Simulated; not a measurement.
## Zr2S4N: the effect of functional

The system is Zr2S4N, a slab with vacuum.

```
CELL_PARAMETERS angstrom
7.26000 0.00000 0.00000
-3.63000 6.28734 0.00000
0.00000 0.00000 21.06414
ATOMIC_POSITIONS crystal
S 0.33333 0.16667 0.37979
S 0.33333 0.66667 0.37979
S 0.83333 0.16667 0.37979
S 0.83333 0.66667 0.37979
Zr 0.00000 0.00000 0.44900
Zr 0.00000 0.50000 0.44900
Zr 0.50000 0.00000 0.44900
Zr 0.50000 0.50000 0.44900
S 0.16667 0.33333 0.51821
S 0.16667 0.83333 0.51821
S 0.66667 0.33333 0.51821
S 0.66667 0.83333 0.51821
N 0.91667 0.83333 0.59037
N 0.91002 0.68000 0.59742
```

The cell isn't the ideal one: N2 (tilted) over a bridge site of the (0 0 1) slab of ZrS2, cut from the database cell, not relaxed.

Alike in all runs:

* Program: an electronic-structure code
* Task: band structure
* Potentials or basis: built-in PAW
* k mesh: 4 × 4 × 1
* Occupations: fermi-dirac, width 0.05 eV
* Spin: no spin polarisation

| functional | cutoff | gap on the mesh (eV) | largest force (eV/Å) | work function (eV) |
| --- | --- | --- | --- | --- |
| LDA | 420 eV (not typed: the program's choice for these potentials) | 0.83 | 3.50 | 5.94 |
| PBEsol | 420 eV (not typed: the program's choice for these potentials) | ? | ? | ? |
| RPBE | 420 eV (not typed: the program's choice for these potentials) | 1.00 | 3.54 | 5.59 |
| revPBE | 420 eV (not typed: the program's choice for these potentials) | 0.98 | 3.54 | 5.59 |
| BLYP | 420 eV (not typed: the program's choice for these potentials) | 0.99 | 3.61 | 5.46 |
| r2SCAN | 500 eV (not typed: the program's choice for these potentials) | 1.26 | 3.89 | 5.82 |

Problem. What does the run with functional PBEsol give?

Solution. gap on the mesh 0.88 eV; largest force 3.48 eV/Å; work function 5.73 eV.

Caveats: the PAW data sets come from PBE, with cores solved anew for the run's functional, which leaves a small shift of forces and pressure.

Runs at the PBE level aren't shown here.

Wall time of the runs with 14 atoms in the input: BLYP band structure, 67 s; RPBE band structure, 69 s; PBEsol band structure, 69 s; r2SCAN band structure, 2 min; LDA band structure, 2.4 min; revPBE band structure, 2.5 min. They ran on 4 threads of Arm Neoverse V2. Launch command: `dft run input.yaml --threads 4 --pin off --max-ram 11264MiB --backend cpu --events-out ev --progress --plain --runs-dir out`. This isn't a like-for-like benchmark. The hosts were shared, and the program was a development build.
